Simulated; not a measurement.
Hf3N4 (Fd-3m) from a database of computed structures at its r2SCAN geometry, run at 2 levels of theory. (Simulation; spin polarisation is off.)

The r2SCAN input:
```yaml
crystal:
  lattice:
    - [0.0, 4.5214066129, 4.5214066129]
    - [4.5214066129, 0.0, 4.5214066129]
    - [4.5214066129, 4.5214066129, 0.0]
  atoms:
    - { symbol: Hf, position: [0.625, 0.625, 0.125] }
    - { symbol: Hf, position: [0.625, 0.625, 0.625] }
    - { symbol: Hf, position: [0.25, 0.25, 0.25] }
    - { symbol: Hf, position: [0.625, 0.125, 0.625] }
    - { symbol: Hf, position: [0.0, 0.0, 0.0] }
    - { symbol: Hf, position: [0.125, 0.625, 0.625] }
    - { symbol: "N", position: [0.8672585148, 0.8672585148, 0.3982244557] }
    - { symbol: "N", position: [0.8672585148, 0.3982244557, 0.8672585148] }
    - { symbol: "N", position: [0.3982244557, 0.8672585148, 0.8672585148] }
    - { symbol: "N", position: [0.8672585148, 0.8672585148, 0.8672585148] }
    - { symbol: "N", position: [0.3827414852, 0.3827414852, 0.3827414852] }
    - { symbol: "N", position: [0.8517755443, 0.3827414852, 0.3827414852] }
    - { symbol: "N", position: [0.3827414852, 0.3827414852, 0.8517755443] }
    - { symbol: "N", position: [0.3827414852, 0.8517755443, 0.3827414852] }
kpoints:
  mp_grid: { grid: [6, 6, 6] }
  band_path:
    path:
      - [0.0, 0.0, 0.0]
      - [0.5, 0.0, 0.5]
      - [0.625, 0.25, 0.625]
      - [0.375, 0.375, 0.75]
      - [0.5, 0.5, 0.5]
      - [0.5, 0.25, 0.75]
      - [0.0, 0.5, 0.5]
    npoints: 1
hamiltonian:
  xc: r2scan
scf:
  occupations: { method: fixed }
  n_extra_bands: 7
output:
  forces: true
  stress: true
  eigenvalues: true
```

Main results, then, where recorded, the levels near the gap in eV from the Fermi energy (columns number the bands from 0), one row a point of the path (Γ, X, U, K, L, W, X):
```
Crystal: 14 atoms, lattice volume = 184.863 Å³
Symmetry: 48 space group operations
Space group: Fd-3m (ITA 227)
```
```
Basis set: ecut = 500 eV, 4645 PW (Γ)
Bands: 105, of which v1, the nominal top of the filled ones, is band 98 counted from 1 (97 counted from 0)
k-points: 16 of 216
Free energy (F): -97502.868531 eV
Fermi energy:    15.825019 eV
--- Forces (eV/Å), atoms counted from 1 ---
  atom   1  Hf      0.00000      0.00000      0.00000
  atom   2  Hf      0.00000      0.00000      0.00000
  atom   3  Hf      0.00000      0.00000      0.00000
  atom   4  Hf      0.00000      0.00000      0.00000
  atom   5  Hf      0.00000      0.00000      0.00000
  atom   6  Hf      0.00000      0.00000      0.00000
  atom   7  N       0.00029      0.00029    -0.00029
  atom   8  N       0.00029    -0.00029      0.00029
  atom   9  N     -0.00029      0.00029      0.00029
  atom  10  N     -0.00029    -0.00029    -0.00029
  atom  11  N       0.00029      0.00029      0.00029
  atom  12  N       0.00029    -0.00029    -0.00029
  atom  13  N     -0.00029    -0.00029      0.00029
  atom  14  N     -0.00029      0.00029    -0.00029
--- Stress (GPa, compression-positive) ---
       -0.048218       0.000000       0.000000
        0.000000      -0.048218       0.000000
        0.000000       0.000000      -0.048218
  P = ⅓ Tr σ = -0.0482 GPa (-0.482 kbar)
```
```tsv
band_93	band_94	band_95	band_96	band_97	band_98	band_99	band_100
-0.663	-0.663	-0.161	-0.161	-0.161	1.289	1.289	3.257
-1.510	-1.345	-1.345	0.000	0.000	3.053	3.053	3.491
-1.484	-1.352	-1.039	-0.550	-0.174	2.860	3.476	3.583
-1.484	-1.352	-1.039	-0.550	-0.174	2.860	3.476	3.583
-1.442	-1.442	-0.567	-0.567	-0.200	2.727	3.172	3.172
-1.412	-0.909	-0.909	-0.601	-0.601	3.109	3.109	3.717
-1.510	-1.345	-1.345	0.000	0.000	3.053	3.053	3.491
```

r2SCAN gives an indirect gap of 1.29 eV, from X to Γ; the least direct gap is 1.45 eV at Γ.

HSE06. Against the first input these blocks differ (the band path and keys that only write files left aside):
```yaml
kpoints:
  mp_grid: { grid: [4, 4, 4] }
hamiltonian:
  xc: hse06
```

```
Basis set: ecut = 420 eV, 3695 PW (Γ)
Bands: 105, of which v1, the nominal top of the filled ones, is band 98 counted from 1 (97 counted from 0)
k-points: 8 of 64
Exchange kernel: α = 0.2500, screened, ω = 0.2079 Å⁻¹, Wigner–Seitz truncation, v(0) = 1046.8209 eV·Å³, q-mesh 4×4×4
hybrid outer 1: dexx = +1.223e-1 eV, tail = 5.88e-3 eV
hybrid outer 2: dexx = +1.358e-5 eV, tail = 8.19e-7 eV, Δε = 1.13e-2 eV, ΔF = 1.38e-3 eV/Å
hybrid outer 3: dexx = +2.235e-8 eV, tail = 1.31e-8 eV, Δε = 1.44e-4 eV, ΔF = 6.02e-5 eV/Å
Free energy (F): -97424.224452 eV
Fermi energy:    15.369346 eV
--- Forces (eV/Å), atoms counted from 1 ---
  atom   1  Hf      0.00000      0.00000      0.00000
  atom   2  Hf      0.00000      0.00000      0.00000
  atom   3  Hf      0.00000      0.00000      0.00000
  atom   4  Hf      0.00000      0.00000      0.00000
  atom   5  Hf      0.00000      0.00000      0.00000
  atom   6  Hf      0.00000      0.00000      0.00000
  atom   7  N       0.01295      0.01295    -0.01295
  atom   8  N       0.01295    -0.01295      0.01295
  atom   9  N     -0.01295      0.01295      0.01295
  atom  10  N     -0.01295    -0.01295    -0.01295
  atom  11  N       0.01295      0.01295      0.01295
  atom  12  N       0.01295    -0.01295    -0.01295
  atom  13  N     -0.01295    -0.01295      0.01295
  atom  14  N     -0.01295      0.01295    -0.01295
--- Stress (GPa, compression-positive) ---
        0.126188       0.000000       0.000000
        0.000000       0.126188       0.000000
        0.000000       0.000000       0.126188
  P = ⅓ Tr σ = 0.1262 GPa (1.262 kbar)
```
```tsv
band_93	band_94	band_95	band_96	band_97	band_98	band_99	band_100
-0.695	-0.695	-0.167	-0.167	-0.167	1.926	1.926	3.998
-1.585	-1.456	-1.456	0.000	0.000	3.823	3.823	4.263
-1.575	-1.425	-1.086	-0.584	-0.177	3.607	4.267	4.368
-1.575	-1.425	-1.086	-0.584	-0.177	3.607	4.267	4.368
-1.513	-1.513	-0.578	-0.578	-0.202	3.462	3.952	3.952
-1.494	-0.942	-0.942	-0.639	-0.639	3.868	3.868	4.519
-1.585	-1.456	-1.456	0.000	0.000	3.823	3.823	4.263
```

HSE06 gives an indirect gap of 1.93 eV, from X to Γ; the least direct gap is 2.09 eV at Γ. The mean stress, +0.1 GPa, is small, and the program warns that its thresholds are loose for a hybrid's stress.

The hybrids run on coarser meshes, which limits their stresses and small splittings of levels.

Totals of different functionals can't be compared.

No spin-orbit coupling is included; it can move band edges with weight on the heavy atoms by tenths of an eV.

The meshes of the hybrids are coarse, so their gaps aren't converged to the digits shown.

Run times: 5 timed runs behind this (inputs of 14 atoms) needed 4.3 s to 2.2 min of wall time each (median 11 s), on one NVIDIA H100 GPU, with 2 threads of AMD EPYC 7R13 (Zen 3). For example: r2SCAN single point, 4.3 s; r2SCAN relaxation, 9.4 s; HSE06 single point, 2.2 min. Each time covers all that its run computed. The hosts were shared, so the times are rough. The program was a development build.
